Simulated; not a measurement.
TiSe (P6_3/mmc): elasticity against pressure

```yaml
crystal:
  lattice:
    - [3.35908, 0.00000, 0.00000]
    - [-1.67954, 2.90905, 0.00000]
    - [0.00000, 0.00000, 6.75138]
  atoms:
    - { symbol: Ti, position: [0.00000, 0.00000, 0.00000] }
    - { symbol: Ti, position: [0.00000, 0.00000, 0.50000] }
    - { symbol: Se, position: [0.33333, 0.66667, 0.25000] }
    - { symbol: Se, position: [0.66667, 0.33333, 0.75000] }
```

This is the zero-pressure cell. At each pressure cell and atoms are relaxed in this structure, and the constants are slopes of the stress at strains of ±0.005 with relaxed ions (the coefficients that govern stability under load). Level: PBEsol, PAW on the program's default frozen-core files (fitted under PBE), scalar-relativistic; k mesh 14×14×8, strains of ±0.005, Fermi-Dirac smearing of 0.050 eV, cutoff 420 eV. P is the pressure of the relaxed cell, less that of this one.

```csv
P (GPa),V/V₀,C11 (GPa),C12 (GPa),C13 (GPa),C33 (GPa),C44 (GPa)
0.00,1.0000,182.0,75.8,95.6,264.3,149.7
1.02,0.9919,187.9,79.2,99.4,271.8,154.0
2.00,0.9844,193.4,82.5,103.0,278.9,158.1
4.02,0.9699,204.6,89.1,110.4,293.4,166.3
7.00,0.9505,220.7,98.8,121.1,314.2,178.1
10.03,?,?,?,?,?,?
15.01,0.9065,262.2,124.2,148.7,368.3,207.9
```

Task: Does the bulk modulus from the constants agree with the pressure-volume curve?

Result: A third-order Birch-Murnaghan fit to the volumes shown (F against f, f = [(V₀/V)^(2/3) − 1]/2) gives B₀ = 122.8 GPa and B′ = 4.5. Its −V dP/dV stands beside the Reuss value 1/ΣS_ij (i, j ≤ 3):

| P (GPa) | from P(V) | from the constants |
| --- | --- | --- |
| 0.00 | 122.8 | 123.4 |
| 1.02 | 127.4 | 127.9 |
| 2.00 | 131.7 | 132.2 |
| 4.02 | 140.5 | 140.8 |
| 7.00 | 153.3 | 153.3 |
| 15.01 | 186.8 | 185.7 |

Task: What are the pressure derivatives at zero pressure?

Result: Slopes at V₀ of quadratic fits in −ln(V/V₀) through the first four rows shown, divided by B₀: dC11/dP = 5.8, dC12/dP = 3.4, dC13/dP = 3.7, dC33/dP = 7.4, dC44/dP = 4.3. The mean slopes up to 2.0 GPa are 5.7, 3.3, 3.7, 7.3, 4.2; curvature and scatter of the constants part the two.

Task: Fill the row at 10.03 GPa.

Result: Cubic fits in −ln(V/V₀) through all rows shown give C11 = 236.7, C12 = 108.5, C13 = 131.8, C33 = 335.0, C44 = 189.7 GPa. Computed: V/V₀ = 0.9326, C11 (GPa) = 236.7, C12 (GPa) = 108.5, C13 (GPa) = 131.8, C33 (GPa) = 335.0, C44 (GPa) = 189.7.

Task: Does a shear stiffness soften?

Result: C44 goes from 149.7 to 207.9 GPa; (C11 − C12)/2 goes from 53.1 to 69.0 GPa. Neither ends more than 3 % under its start, and the lattice stays mechanically stable over this range.

Known limits: no other phase was computed; many crystals of this kind change structure within this range, and rows or crossings beyond such a change describe a metastable lattice; frozen-core PAW files fitted under PBE, their cores solved anew for the functional of the run; responses of metals move with mesh and smearing; elastic stability says nothing of phonons or of other phases; phonons weren't checked at these pressures.

Wall-clock times with 4 atoms in the input: PBEsol relaxation (7 runs), 28 to 63 s each; PBEsol elastic-constant run (7 runs), 5.9 to 6.5 min each. They ran on one thread of Intel Xeon 6975P-C (Granite Rapids). Launch command: `dft run input.yaml --threads 1 --pin off --max-ram 3072MiB --backend cpu --events-out ev --progress --plain --runs-dir out`. This isn't a like-for-like benchmark. The hosts were shared with other jobs. The program was a development build.
